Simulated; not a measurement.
# Varying the input for AlPt

The reference input for the program (plane-wave DFT with PAW):

```yaml
crystal:
  lattice:
    - [3.091546, 0.0, 0.0]
    - [0.0, 3.091546, 0.0]
    - [0.0, 0.0, 3.091546]
  atoms:
    - { symbol: Al, position: [0.0, 0.0, 0.0] }
    - { symbol: Pt, position: [0.5, 0.5, 0.5] }
basis:
  ecutwfc: 420
kpoints:
  mp_grid: { grid: [6, 6, 6] }
hamiltonian:
  xc: pbe
scf:
  occupations: { method: gaussian, width: 0.1 }
output:
  forces: true
  stress: true
  eigenvalues: true
```

Command:

```bash
dft run input.yaml --threads 1 --pin off --max-ram 1331MiB --backend cpu --events-out ev --progress --plain --runs-dir out
```

The run converges in 6 SCF iterations on 20 irreducible k-points: pressure 0.08 GPa, no gap.

The inputs are trials, many of them unsound on purpose. Their numbers show the effect of the settings and aren't properties of the material. Each trial's input is given as a difference from the reference's; energies are extrapolated to zero smearing where there is one, and pressure is positive in compression. Charged cells sit in a uniform background, and their pressures hang on that convention.

Trial 1 (one atom moved):

```diff
 crystal:
   atoms:
-    - { symbol: Al, position: [0.0, 0.0, 0.0] }
+    - { symbol: Al, position: [0.0, 0.0, 0.1617313797] }
 basis:
-  ecutwfc: 420
+  ecutrho_ratio: 10
 kpoints:
-  mp_grid: { grid: [6, 6, 6] }
+  mp_grid: { grid: [1, 4, 1] }
 hamiltonian:
-  xc: pbe
+  xc: blyp
 scf:
-  occupations: { method: gaussian, width: 0.1 }
+  occupations: { method: gaussian, width: 0.037 }
+  mixing: { algorithm: broyden, beta: 0.042, ndim: 6 }
+  initial_density: { chi_scale: 0, normalization: atom }
+  max_iter: 60
```

What happens?

The run converges in 13 SCF iterations on 3 irreducible k-points: pressure 18.46 GPa, largest force 0.144 eV/Å, no gap. It warns that the mesh lowers the symmetry. Forces of BLYP on these PAW sets can be off by 10 %.

Trial 2:

```diff
-basis:
-  ecutwfc: 420
+basis: {}
 hamiltonian:
-  xc: pbe
+  xc: gga
+  hubbard: { sites: [{ species: Pt, l: d, u: 7.1, j: 0.41 }] }
 scf:
-  occupations: { method: gaussian, width: 0.1 }
+  occupations: { method: fermi_dirac, width: "1000 K" }
+  max_iter: 96
```

What does the program give?

The program refuses the input:

```text
Error: YAML parse error: error: line 13 column 7: hamiltonian.xc: unknown variant `gga`, expected one of `lda`, `lda-pw`, `pw92`, `pbe`, `pbesol`, `rpbe`, `revpbe`, `blyp`, `pbe0`, `revpbe0`, `b3lyp`, `b3lyp5`, `hse06`, `wpbeh`, `hiss`, `lc_wpbe`, `cam_b3lyp`, `hf`, `r2scan` …
```

Next try, with these keys changed back:

```diff
 hamiltonian:
-  xc: gga
+  xc: pbe
```

The run converges in 8 SCF iterations on 20 irreducible k-points: pressure 1.15 GPa, no gap. It warns that the count of filled bands differs between k-points. Under a U the state reached may not be the lowest.

Trial 3:

```diff
 kpoints:
-  mp_grid: { grid: [6, 6, 6] }
+  mp_grid: { grid: [2, 2, 2] }
 scf:
-  occupations: { method: gaussian, width: 0.1 }
+  occupations: { method: fermi_dirac, width: "3000 K" }
 output:
-  forces: true
+  forces: false
```

What does the program give?

The run converges in 6 SCF iterations on 4 irreducible k-points: energy 367 meV per atom above the reference, pressure 9.75 GPa, no gap.

Trial 4:

```diff
 kpoints:
+  band_path: { path: [[0, 0, 0], [0.5, 0, 0], [0.5, 0.5, 0.5]], npoints: 8 }
 scf:
-  occupations: { method: gaussian, width: 0.1 }
+  occupations: { method: tetrahedron_uncorrected }
```

How does this run end?

The run converges in 6 SCF iterations on 20 irreducible k-points: energy 116 meV per atom above the reference, pressure 0.58 GPa, no gap. It warns that the printed bands weren't solved further after the SCF.

Trial 5:

```diff
 basis:
+  xc_grid: 2
 hamiltonian:
-  xc: pbe
+  xc: rpbe
 output:
-  stress: true
+  stress: false
```

How does this run end?

The run converges in 6 SCF iterations on 20 irreducible k-points: no gap.

Trial 6:

```diff
+total_charge: 0.25
 basis:
+  ecutrho_ratio: 5
 output:
+  dos: {}
```

What happens?

The run converges in 6 SCF iterations on 20 irreducible k-points: pressure 1.70 GPa (with the neutralising background of the charged cell), no gap.

Trial 7:

```diff
 basis:
-  ecutwfc: 420
+  ecutwfc: 430
```

What does the program give?

The run converges in 6 SCF iterations on 20 irreducible k-points: energy 0.21 meV per atom below the reference, pressure 0.07 GPa, no gap.

Trial 8:

```diff
 basis:
-  ecutwfc: 420
+  ecutwfc: 150
 kpoints:
-  mp_grid: { grid: [6, 6, 6] }
+  mp_grid: { grid: [6, 5, 3] }
 hamiltonian:
+  dispersion: d4
 scf:
+  lower_state_search: standard
 output:
-  forces: true
+  forces: false
```

How does this run end?

The run converges in 8 SCF iterations on 24 irreducible k-points: pressure -38.71 GPa (unreliable at so low a cutoff), no gap. It warns that the cutoff lies under the recommended one, 420 eV for these potentials; that the mesh lowers the symmetry.

Trial 9:

```diff
 basis:
-  ecutwfc: 420
+  ecutwfc: 520
 kpoints:
-  mp_grid: { grid: [6, 6, 6] }
+  mp_grid: { grid: [4, 4, 4] }
```

How does this run end?

The run converges in 6 SCF iterations on 10 irreducible k-points: energy 5.93 meV per atom above the reference, pressure -0.17 GPa, no gap.

Trial 10:

```diff
 basis:
-  ecutwfc: 420
+  ecutwfc: 180
 kpoints:
-  mp_grid: { grid: [6, 6, 6] }
+  mp_grid: { grid: [1, 3, 2] }
 hamiltonian:
-  xc: pbe
+  xc: lda
 scf:
-  occupations: { method: gaussian, width: 0.1 }
+  occupations: { method: fermi_dirac, width: "600 K" }
+  max_iter: 60
+relax:
+  adjacent_minimum: "off"
+  f_tol: 0.09
+  max_steps: 30
+  cell: {}
```

What happens?

It warns that the cutoff lies under the recommended one, 420 eV for these potentials; that the mesh lowers the symmetry. The run stops unconverged after 198 SCF iterations:

```text
Error: variable-cell relaxation did not converge after 30 `relax_step` rows, as none of its last 5 fresh-basis SCF(s) at a relaxed cell met both thresholds with a finite energy. The last misses `relax.cell.stress_tol`: largest allowed force component 3.94e-31 eV/Å (`relax.f_tol` 9.00e-2 eV/Å) …
```

Next try, with these keys changed back:

```diff
-relax:
-  adjacent_minimum: "off"
-  f_tol: 0.09
-  max_steps: 30
-  cell: {}
```

The run converges in 8 SCF iterations on 4 irreducible k-points: pressure -16.68 GPa (unreliable at so low a cutoff), no gap. It warns that the cutoff lies under the recommended one, 420 eV for these potentials; that the mesh lowers the symmetry.

Trial 11:

```diff
 kpoints:
-  mp_grid: { grid: [6, 6, 6] }
+  mp_grid: { grid: [7, 4, 3] }
 scf:
-  occupations: { method: gaussian, width: 0.1 }
+  occupations: { method: tetrahedron_uncorrected }
+  mixing: { beta: 0.34 }
+  initial_density: { chi_scale: 0, normalization: atom }
+  max_iter: 40
 output:
-  eigenvalues: true
+  eigenvalues: false
```

What happens?

The run converges in 7 SCF iterations on 24 irreducible k-points: energy 140 meV per atom above the reference, pressure 0.63 GPa. It warns that the mesh lowers the symmetry.

Trial 12:

```diff
 basis:
-  ecutwfc: 420
+  ecutwfc: 350
```

What does the program give?

The run converges in 6 SCF iterations on 20 irreducible k-points: energy 7.19 meV per atom above the reference, pressure 0.10 GPa, no gap. It warns that the cutoff lies under the recommended one, 420 eV for these potentials.

Time and hardware: 14 of the runs behind this (inputs of 2 atoms; 1 unconverged or failed) lasted 1.2 to 21 s of wall time each (median 2.2 s), on one thread (processor not recorded). Among them: LDA single point, 1.5 s; RPBE single point, 1.8 s; PBE single point (8 runs), 1.2 to 3.1 s each; PBE+D4 single point, 2.4 s; BLYP single point, 3 s; PBE+U single point, 4.6 s. The times give a sense of scale, and aren't a controlled comparison. The program was a development build.
